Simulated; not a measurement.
# Compressing InPS4: a fit and a missing row

InPS4, I-4, a = 5.852 Å, c = 9.157 Å. The structure is a COD entry; whether it is the stable form wasn't checked. The program: PBE, PAW, 420 eV, Γ-centred 8×8×8 mesh on 6 atoms, Gaussian smearing 0.02 eV; no spin polarisation. Shape and atoms are relaxed at each volume; pressure is positive in compression.

| V (Å³/atom) | P (GPa) |
| --- | --- |
| 23.000 | ? |
| 23.784 | 2.03 |
| 24.568 | 1.22 |
| 25.352 | 0.56 |
| 26.136 | 0.02 |
| 26.920 | -0.41 |
| 27.704 | -0.78 |
| 28.750 | -1.18 |

Problem. Take V0 = 26.136 Å³/atom, count pressures from its P0 = 0.02 GPa, fit the third-order Birch–Murnaghan form to the other rows, and predict the missing pressure.

Solution. With the Eulerian strain f = ½[(V0/V)^(2/3) − 1] and y = (P − P0)/[3f(1 + 2f)^(5/2)], the form is the line y = B0 + 1.5 B0 (B0′ − 4) f. Rows (f, y): 0.03244, 17.65; 0.02105, 17.14; 0.01026, 16.68; -0.00976, 15.43; -0.01905, 15.43; -0.03079, 15.23. Means f = 0.0006917, y = 16.260; Σ(Δf)² = 0.003004, ΣΔfΔy = 0.1236; the slope is their ratio. y = 16.23 + 41.13 f GPa, so B0 = 16.2 GPa and B0′ = 4 + 2 × (41.13)/(3 × 16.23) = 5.69. At V = 23.000, f = 0.04447, y = 18.059 and P = 3.00 GPa. The run gave 3.05 GPa, so the fit is 0.05 GPa too low, a small miss on the scale of the series.

Cost: 8 runs of about 12 core-minutes in all, on Intel Xeon Platinum 8488C (Sapphire Rapids) (shared hosts).